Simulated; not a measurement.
Write the native input for the program that does the following.

```yaml
Task: band structure
Functional: PBE
Potentials_or_basis: built-in PAW
Cutoff: "420 eV (not typed: the program's choice for these potentials)"
k_mesh: 7 × 7 × 7
Occupations: fermi-dirac, width 0.05 eV
Spin: non-collinear spin, ferromagnetic start, spin-orbit coupling
Starting_moments: "[[0.0, 0.0, 0.0], [0.0, 0.0, 0.0], [1.155, 1.155, 1.155], [1.155, 1.155, 1.155], [0.0, 0.0, 0.0]] μB"
Path: "[[\"G\", \"X\", \"Y\", \"S\", \"G\", \"Z\", \"S1\", \"N\", \"P\", \"Y1\", \"Z\"], [\"X\", \"P\"]]"
Points_for_each_segment_of_the_path: 14
```

The system is CaCo2As2.

```
As Co Ca
1.0
    -2.00436    2.00436    5.04701
     2.00436   -2.00436    5.04701
     2.00436    2.00436   -5.04701
As Co Ca
2 2 1
Direct
  0.63652 0.63652 0.00000
  0.36348 0.36348 0.00000
  0.25000 0.75000 0.50000
  0.75000 0.25000 0.50000
  0.00000 0.00000 0.00000
```

The cell is a database's computed one.

These files were run (other wordings do the same):

input.yaml

```yaml
crystal:
  lattice:
    - [-2.0043614094, 2.0043614094, 5.0470084001]
    - [2.0043614094, -2.0043614094, 5.0470084001]
    - [2.0043614094, 2.0043614094, -5.0470084001]
  atoms:
    - { symbol: As, position: [0.63651616, 0.63651616, 0.0] }
    - { symbol: As, position: [0.36348384, 0.36348384, 0.0] }
    - { symbol: Co, position: [0.25, 0.75, 0.5], spin: 2.001, spin_axis: [1.155, 1.155, 1.155] }
    - { symbol: Co, position: [0.75, 0.25, 0.5], spin: 2.001, spin_axis: [1.155, 1.155, 1.155] }
    - { symbol: Ca, position: [0.0, 0.0, 0.0] }
hamiltonian:
  xc: pbe
  pseudopotentials: { kind: paw_fr }
magnetization:
  noncollinear: true
  spin_orbit: true
kpoints:
  mp_grid: { grid: [7, 7, 7] }
  band_path:
    path:
      - [[0.0, 0.0, 0.0], [-0.5, 0.5, 0.0], [-0.5, 0.5, -0.0788594991], [-0.2894297496, 0.2894297496, -0.2894297496], [0.0, 0.0, 0.0], [0.5, 0.5, -0.5], [0.2894297496, 0.7105702504, -0.7105702504], [0.0, 0.5, -0.5], [-0.25, 0.75, -0.25], [0.0788594991, 0.9211405009, -0.5], [0.5, 0.5, -0.5]]
      - [[-0.5, 0.5, 0.0], [-0.25, 0.75, -0.25]]
    npoints: 14
scf:
  occupations: { method: fermi_dirac, width: 0.05 }
  n_extra_bands: 12
output:
  forces: true
  stress: true
  eigenvalues: true
  fatbands: true
  write_density: true
  write_potential: true
  elf: true
  volumetric_format: npy
```

Potentials or basis: built-in PAW.

The run is started by

```sh
$ dft run input.yaml --threads 2 --pin off --max-ram 5632MiB --backend cpu --events-out ev --progress --plain --runs-dir out
```

Results of the run:

```json
{
 "Pressure": "2.5 GPa",
 "Largest force": "0.376 eV/Å",
 "Band gap on the k mesh": "none (metal or under the smearing width)",
 "Net moment": "1.34 μB per cell",
 "Absolute moment": "1.47 μB per cell"
}
```

Caveat: the thresholds are loose for stress.

Wall time 7.2 min on 2 threads of Arm Neoverse V2, with other jobs on the host, peak memory 1.7 GiB.
